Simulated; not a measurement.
WO3, 8 atoms in the cell. It takes space group P4/nmm (No. 129, tetragonal). The conventional cell has a = 5.303 Å, b = 5.303 Å, c = 3.935 Å, α = 90.00°, β = 90.00°, γ = 90.00°. W (site symmetry 4mm) is surrounded by 5 O at 1.73 to 1.89 Å. Around O (site symmetry 4mm) lie 1 W at 1.73 Å. Around O (site symmetry 2/m) lie 2 W at 1.89 Å. 

| Property | Result |
| --- | --- |
| Program | unnamed code |
| Task | relaxation of cell and atoms |
| Functional | PBE |
| Dispersion | D4 |
| Potentials or basis | built-in PAW |
| Cutoff | 420 eV (not typed: the program's choice for these potentials) |
| k mesh | 5 × 5 × 7 |
| Occupations | fermi-dirac, width 0.05 eV |
| Spin | no spin polarisation |

Potentials or basis: built-in PAW.

The run is started by

```bash
$ dft run input.yaml --threads 4 --pin off --max-ram 11264MiB --backend cpu --events-out ev --progress --plain --runs-dir out
```

Hardware: 4 threads of Arm Neoverse V2 (shared host).

Q: How long does it take, and how much memory?

A: Run time: 15 s on 4 threads of Arm Neoverse V2, on a shared host, peak memory 0.47 GiB. Counts: scf iterations 54, plane waves 2189, k points 24, bands 40, ion steps 9.
